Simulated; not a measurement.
Runs of the program on FeI2. The structure is trigonal, space group P-3m1 (No. 164). The conventional cell has a = 4.040 Å, b = 4.040 Å, c = 6.750 Å, α = 90.00°, β = 90.00°, γ = 120.00°. I (site symmetry 3m) has 3 Fe at 2.88 Å as nearest neighbours. Fe (site symmetry -3m) has 6 I at 2.88 Å as nearest neighbours.

```tsv
task	level	cell	k mesh	atoms under strain	gap on the mesh (eV)	pressure (GPa)	moment (μB)
elastic constants	LDA	as given	6 × 6 × 3	relaxed	none	(a)	4.00
phonons	PBEsol	as given	6 × 6 × 3	-	none	-	4.00
relaxation of cell and atoms	BLYP+D3(BJ)	relaxed	8 × 8 × 4	-	-	0.0	4.00
elastic constants	PBEsol	as given	6 × 6 × 3	relaxed	none	-1.4	4.00
phonons	LDA	as given	6 × 6 × 3	-	none	-	4.00
```

Alike in all rows: potentials or basis built-in PAW; spin collinear, ferromagnetic start; cutoff (eV) 420; smearing fermi-dirac 0.05 eV.

Q: Fill in the values left out.

A: (a) -2.6.

Caveats: the PAW data sets come from PBE, with cores solved anew for the run's functional, which leaves a small shift of forces and pressure; semilocal functionals often make such compounds metallic where correlation or magnetic order opens a gap, which also shifts bond lengths (some runs); elastic constants of metals need much finer meshes, so these are rough (some runs); this functional lacks dispersion, which binds the layers, so the pressure and a relaxed spacing across them are unreliable (some runs); the plane-wave basis is chosen anew once the cell has moved, so the energies of steps on either side of that aren't comparable (some runs).

A k mesh can miss the band edges, and the runs leave out spin-orbit coupling on I.

A gap of «none» marks a metal or a gap under the smearing width.

Runs at the PBE level aren't shown here.

Wall-clock times: LDA phonon run, 18 s; PBEsol phonon run, 34 s; LDA elastic-constant run (3 atoms), 39 s; BLYP+D3(BJ) cell relaxation (3 atoms), 54 s; PBEsol elastic-constant run (3 atoms), 87 s. They ran on 2 threads of various AMD EPYC and Intel Xeon processors. Launch command: `dft run input.yaml --threads 2 --pin off --max-ram 5632MiB --backend cpu --events-out ev --progress --plain --runs-dir out`. Each time covers all that its run computed. The hosts were shared with other jobs. The program was a development build.
